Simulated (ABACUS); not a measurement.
# SiC (Moissanite 3C) (F-43m) in ABACUS: notebook, part 2 of 2

ABACUS 3.10.1.

### 3 Single point, PW91

Contents of INPUT:

```
INPUT_PARAMETERS
suffix              SiC
calculation         scf
basis_type          pw
pseudo_dir          ./
symmetry            1
dft_functional      GGA_X_PW91+GGA_C_PW91
ecutwfc             82
pseudo_rcut         7
nspin               1
nbands              14
ks_solver           dav
smearing_method     fd
smearing_sigma      0.00367493
scf_thr             1e-08
scf_nmax            100
mixing_type         broyden
mixing_beta         0.7
cal_force           1
cal_stress          1
out_chg             1
out_pot             2
out_elf             1
```

Contents of STRU:

```
ATOMIC_SPECIES
Si 28.0850 Si.upf
C 12.0110 C.upf

LATTICE_CONSTANT
1.8897261246

LATTICE_VECTORS
0.0000000000 2.1790000000 2.1790000000
2.1790000000 0.0000000000 2.1790000000
2.1790000000 2.1790000000 0.0000000000

ATOMIC_POSITIONS
Cartesian

Si
0.0
1
0.0000000000 0.0000000000 0.0000000000 1 1 1

C
0.0
1
3.2685000000 3.2685000000 3.2685000000 1 1 1
```

Contents of KPT:

```
K_POINTS
0
Gamma
8 8 8 0 0 0
```

Potentials or basis: PseudoDojo NC SR 0.5 PBE stringent, plane waves.

On the command line:

```sh
> OMP_NUM_THREADS=1 mpirun -np 4 abacus > log
```

running log:

```text
ABACUS v3.10.1

               Atomic-orbital Based Ab-initio Computation at UStc

 ------------------------------------------------------------------------------------

 READING GENERAL INFORMATION
                           global_out_dir = OUT.SiC/
                           global_in_card = INPUT
                               pseudo_dir = ./
[... 8 lines left out ...]

 READING ATOM TYPE 1
                               atom label = Si
                      L=0, number of zeta = 1
                      L=1, number of zeta = 1
                      L=2, number of zeta = 1
             number of atom for this type = 1

 READING ATOM TYPE 2
                               atom label = C
                      L=0, number of zeta = 1
                      L=1, number of zeta = 1
                      L=2, number of zeta = 1
             number of atom for this type = 1

                        TOTAL ATOM NUMBER = 2
CARTESIAN COORDINATES ( UNIT =       1.889726124600 Bohr ).
    atom                   x                   y                   z     mag                  vx                  vy                  vz
tauc_Si1            0.0000000000        0.0000000000        0.0000000000  0.0000        0.0000000000        0.0000000000        0.0000000000
tauc_C1            3.2685000000        3.2685000000        3.2685000000  0.0000        0.0000000000        0.0000000000        0.0000000000

                          Volume (Bohr^3) = 139.636
                             Volume (A^3) = 20.6919

 Lattice vectors: (Cartesian coordinate: in unit of a_0)
                   +0              +2.179              +2.179
               +2.179                  +0              +2.179
               +2.179              +2.179                  +0
 Reciprocal vectors: (Cartesian coordinate: in unit of 2 pi/a_0)
            -0.229463           +0.229463           +0.229463
            +0.229463           -0.229463           +0.229463
            +0.229463           +0.229463           -0.229463
 The esolver type has been set to : ksdft_pw

                PAO radial cut off (Bohr) = 7

 Read in pseudopotential file is Si.upf
                     pseudopotential type = NC
          exchange-correlation functional = PBE
                 nonlocal core correction = 1
                        valence electrons = 4
                                     lmax = 2
                           number of zeta = 2
                     number of projectors = 6
                           L of projector = 0
                           L of projector = 0
                           L of projector = 1
                           L of projector = 1
                           L of projector = 2
                           L of projector = 2
 XC functional updated to : GGA_X_PW91+GGA_C_PW91
          exchange-correlation functional = GGA_X_PW91+GGA_C_PW91
                PAO radial cut off (Bohr) = 7

 Read in pseudopotential file is C.upf
                     pseudopotential type = NC
          exchange-correlation functional = PBE
                 nonlocal core correction = 1
                        valence electrons = 4
                                     lmax = 1
                           number of zeta = 2
                     number of projectors = 4
                           L of projector = 0
                           L of projector = 0
                           L of projector = 1
                           L of projector = 1
 XC functional updated to : GGA_X_PW91+GGA_C_PW91
          exchange-correlation functional = GGA_X_PW91+GGA_C_PW91
     initial pseudo atomic orbital number = 8

 SETUP THE ELECTRONS NUMBER
            electron number of element Si = 4
      total electron number of element Si = 4
             electron number of element C = 4
       total electron number of element C = 4
            AUTOSET number of electrons:  = 8
[... 139 lines left out ...]

 SETUP PLANE WAVES FOR WAVE FUNCTIONS
     energy cutoff for wavefunc (unit:Ry) = 82
              fft grid for wave functions = [ 36, 36, 36 ]
                    number of plane waves = 2421
                         number of sticks = 241

 PARALLEL PW FOR WAVE FUNCTIONS
     PROC   COLUMNS(POT)             PW
        1             60            605
        2             60            605
        3             60            605
        4             61            606
 --------------- sum -------------------
        4            241           2421

 SETUP NONLOCAL PSEUDOPOTENTIALS IN PLANE WAVE BASIS
 Si non-local projectors:
 projector 1 L=0
 projector 2 L=0
 projector 3 L=1
 projector 4 L=1
 projector 5 L=2
 projector 6 L=2
 C non-local projectors:
 projector 1 L=0
 projector 2 L=0
 projector 3 L=1
 projector 4 L=1
      TOTAL NUMBER OF NONLOCAL PROJECTORS = 26

 Init Non-Local PseudoPotential table :
 Init Non-Local-Pseudopotential done.

                                     npwx = 447

 Make real space PAO into reciprocal space.
       max mesh points in Pseudopotential = 701
     dq(describe PAO in reciprocal space) = 0.01
                                    max q = 1091

 number of pseudo atomic orbitals for Si is 2
WARNING: norm of atomic wavefunction # 1 of atomic type Si is 0.999875, renormalized
WARNING: norm of atomic wavefunction # 2 of atomic type Si is 0.996128, renormalized

 number of pseudo atomic orbitals for C is 2
WARNING: norm of atomic wavefunction # 1 of atomic type C is 0.999989, renormalized
WARNING: norm of atomic wavefunction # 2 of atomic type C is 0.999518, renormalized

 -------------------------------------------
 SELF-CONSISTENT
 -------------------------------------------
                                 init_chg = atomic

 PW ALGORITHM --------------- ION=   1  ELEC=   1--------------------------------

 Density error is 0.450331577409
                          Error Threshold = 0.01
----------------------------------------------------------
     Energy           Rydberg                 eV
----------------------------------------------------------
 E_KohnSham     -20.4345422514       -278.0262106412
 E_Harris       -19.3562864206       -263.3557874395
 E_Fermi        0.7107620883         9.6704143239
----------------------------------------------------------
[... 51 lines left out ...]
 Density error is 9.31483972967e-09
                          Error Threshold = 8.15136020518e-09
----------------------------------------------------------
     Energy           Rydberg                 eV
----------------------------------------------------------
 E_KohnSham     -20.5756782216       -279.9464640276
 E_KS(sigma->0) -20.5756782209       -279.9464640191
 E_Harris       -20.5757630177       -279.9476177382
 E_band         2.1089843254         28.6942038185
 E_one_elec     5.6065876430         76.2815382814
 E_Hartree      2.3471838614         31.9350747687
 E_xc           -7.5982279552        -103.3791948937
 E_Ewald        -20.9312217695       -284.7838821670
 E_entropy(-TS) -0.0000000013        -0.0000000171
 E_descf        0.0000000000         0.0000000000
 E_exx          0.0000000000         0.0000000000
 E_Fermi        0.7480504713         10.1777488006
----------------------------------------------------------

 charge density convergence is achieved
 final etot is -279.94646403 eV
 EFERMI = 10.177748801 eV
The vacuum level is 7.1798641636 eV

 STATE ENERGY(eV) AND OCCUPATIONS    NSPIN == 1
 1/29 kpoint (Cartesian) = 0.0000 0.0000 0.0000 (447 pws)
       1       -5.91890     0.00390625
       2        9.47220     0.00390625
       3        9.47220     0.00390625
       4        9.47220     0.00390625
       5        15.7157    3.08524e-51
       6        16.8129    9.10214e-61
       7        16.8129    9.10214e-61
       8        16.8129    9.10214e-61
       9        24.0333        0.00000
      10        24.0333        0.00000
      11        25.9446        0.00000
      12        26.7860        0.00000
      13        26.7860        0.00000
      14        26.7860        0.00000
[... 66 lines left out ...]
       1       -5.51311      0.0234375
       2        8.35918      0.0234375
       3        8.77810      0.0234375
       4        8.77810      0.0234375
       5        15.6869    3.29420e-50
       6        16.7049    4.73842e-59
       7        17.8646    4.00873e-69
       8        17.8646    4.00873e-69
       9        21.0154        0.00000
      10        24.4902        0.00000
      11        27.4703        0.00000
      12        27.6034        0.00000
      13        27.6034        0.00000
      14        29.0948        0.00000

[... levels at 23 further k points ...]

------------------------------------------------------------------------------------------
 TOTAL-FORCE (eV/Angstrom)
------------------------------------------------------------------------------------------
                       Si1         0.0000000000         0.0000000000         0.0000000000
                        C1         0.0000000000         0.0000000000         0.0000000000
------------------------------------------------------------------------------------------

----------------------------------------------------------------
 TOTAL-STRESS (KBAR)
----------------------------------------------------------------
        35.7863696874        -0.0000000000         0.0000000000
         0.0000000000        35.7863696874        -0.0000000000
         0.0000000000        -0.0000000000        35.7863696874
----------------------------------------------------------------
 TOTAL-PRESSURE: 35.786370 KBAR

 --------------------------------------------
 !FINAL_ETOT_IS -279.9464640276047476 eV
 --------------------------------------------
```

Results:

```
Free energy            : -279.9465 eV
Pressure               : 3.6 GPa
Band gap on the k mesh : 1.40 eV, indirect (least direct gap 4.58 eV)
```

Caveat: the potentials were made for another functional, which shifts forces and pressure.

### 4 Single point, TM

Edit INPUT of step 3 so:

```diff
@@ -5,6 +5,7 @@
 pseudo_dir          ./
+latname             fcc
 symmetry            1
-dft_functional      GGA_X_PW91+GGA_C_PW91
-ecutwfc             82
-pseudo_rcut         7
+dft_functional      MGGA_X_TM+MGGA_C_TM
+ecutwfc             95
+pseudo_rcut         10
 nspin               1
@@ -20,4 +21,4 @@
 cal_stress          1
+mixing_tau          1
 out_chg             1
-out_pot             2
-out_elf             1
+kpar                4
```

Contents of STRU:

```
ATOMIC_SPECIES
Si 28.0850 Si_ONCV_PBE-1.2.upf
C 12.0110 C_ONCV_PBE-1.2.upf

LATTICE_CONSTANT
8.2354264511

ATOMIC_POSITIONS
Direct

Si
0.0
1
0.0000000000 0.0000000000 0.0000000000 1 1 1

C
0.0
1
0.2500000000 0.2500000000 0.2500000000 1 1 1
```

Contents of KPT:

```
K_POINTS
0
Gamma
6 6 6 0 0 0
```

Potentials or basis: SG15 ONCV 1.2 PBE, plane waves.

On the command line:

```sh
> OMP_NUM_THREADS=1 mpirun -np 4 abacus > log
```

It converged, with:

| Property | Result |
| --- | --- |
| Free energy | -262.2667 eV |
| Pressure | 0.6 GPa |
| Band gap on the k mesh | 1.42 eV, indirect (least direct gap 4.56 eV) |

Levels at points of the mesh, in eV from the valence-band top:
```csv
k point,band 1,band 2,band 3,band 4,band 5,band 6,band 7,band 8,band 9
"(0.00, 0.00, 0.00)",-15.41,0.00,0.00,0.00,6.49,7.58,7.58,7.58,14.69
"(0.50, 0.50, 0.50)",-11.88,-8.46,-1.03,-1.03,5.67,7.42,7.42,10.00,16.13
"(0.50, 0.50, 0.00)",-10.45,-7.71,-3.14,-3.14,1.42,4.46,14.27,14.27,15.01
```

Caveat: the potentials were made for another functional, which shifts forces and pressure.

### 5 Overview

```tsv
level	potentials or basis	k mesh	cutoff (eV)	radial cutoff of the potentials (pseudo_rcut)	gap on the mesh (eV)	pressure (GPa)
r2SCAN	SG15 ONCV 1.2 PBE, plane waves	6 × 6 × 6	1293	10 bohr	1.72	1.2
PW91	PseudoDojo NC SR 0.5 PBE stringent, plane waves	8 × 8 × 8	1116	7 bohr	1.40	3.6
TM	SG15 ONCV 1.2 PBE, plane waves	6 × 6 × 6	1293	10 bohr	1.42	0.6
```

Alike in all rows: task single point; no spin polarisation; cell as given; smearing fermi-dirac 0.05 eV.

Caveats: the potentials were made for another functional, which shifts forces and pressure.

Total energies depend on the potentials used, so only differences within one code and one set of settings carry meaning.

### 6 Against experiment

Step 2. Measured gap of SiC: 2.4 eV (indirect; quoted in “Insight into the structural, elastic and electronic properties of a new orthorhombic 6O-SiC polytype”, 2020, pmc:7200658). This calculation gives 1.72 eV (-0.68 eV). The value is that of r2SCAN on a finite k mesh, which can miss the band edges, without temperature or zero-point motion.

Step 3. Measured gap of SiC: 2.4 eV (indirect; quoted in “Insight into the structural, elastic and electronic properties of a new orthorhombic 6O-SiC polytype”, 2020, pmc:7200658). This calculation gives 1.40 eV (-1.00 eV). The value is that of PW91 on a finite k mesh, which can miss the band edges, without temperature or zero-point motion. Semilocal functionals fall short of measured gaps as a rule.

Step 4. Against the measured gap of SiC, 2.4 eV (indirect; quoted in “Insight into the structural, elastic and electronic properties of a new orthorhombic 6O-SiC polytype”, 2020, pmc:7200658), the calculated 1.42 eV is off by -0.98 eV. The value is that of TM on a finite k mesh, which can miss the band edges, without temperature or zero-point motion.
